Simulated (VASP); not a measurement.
The system is Ti2Sn.

```
CELL_PARAMETERS angstrom
4.65300 0.00000 0.00000
-2.32650 4.02962 0.00000
0.00000 0.00000 5.70000
ATOMIC_POSITIONS crystal
Sn 0.66667 0.33333 0.75000
Sn 0.33333 0.66667 0.25000
Ti 0.00000 0.00000 0.50000
Ti 0.00000 0.00000 0.00000
Ti 0.66667 0.33333 0.25000
Ti 0.33333 0.66667 0.75000
```

```yaml
Program: VASP 6.6.1
Task: relaxation of cell and atoms
Functional: PBEsol
Potentials_or_basis: VASP PAW PBE potentials, release 64 (Sn_d, Ti_sv)
Cutoff: 600 eV
k_mesh: 6 × 6 × 4
Occupations: gaussian, width 0.02 eV
Spin: no spin polarisation
```

At the start: pressure -0.5 GPa; volume 17.81 Å³/atom.

Question: How do energy, volume and symmetry change on relaxing?

Answer: Over 7 steps the energy falls by 8.0 meV/atom and the volume is 17.70 Å³/atom (-0.6 %); space group P6_3/mmc (No. 194, to 0.05 Å).

Step by step:
```
step  energy change (eV)  largest force (eV/Å)  pressure (GPa)  volume (Å³)
   1              0.0000                0.0000           -0.48       106.87
   2             -0.0467                0.0000            0.22       106.00
   3             -0.0480                0.0000            0.09       106.12
   4             -0.0479                0.0000            0.08       106.14
   5             -0.0479                0.0000           -0.09       106.28
   6             -0.0480                0.0000           -0.01       106.21
   7             -0.0480                0.0000            0.00       106.20
```

Final structure:
```
Sn Ti
1.0
     4.69194    0.00000    0.00000
    -2.34597    4.06334    0.00000
     0.00000    0.00000    5.57017
Sn Ti
2 4
Direct
  0.66667 0.33333 0.75000
  0.33333 0.66667 0.25000
  0.00000 0.00000 0.50000
  0.00000 0.00000 0.00000
  0.66667 0.33333 0.25000
  0.33333 0.66667 0.75000
```

Caveat: the PAW data sets were made with another functional, which shifts forces and pressure a little.

Run time: the PBEsol cell relaxation behind this (6 atoms in its input) took 6.6 min of wall time on 2 MPI ranks of Intel Xeon Platinum 8259CL (Skylake/Cascade Lake). Command: `mpirun -np 2 vasp_std > vasp.out`. The host was shared with other jobs, which can slow a run.
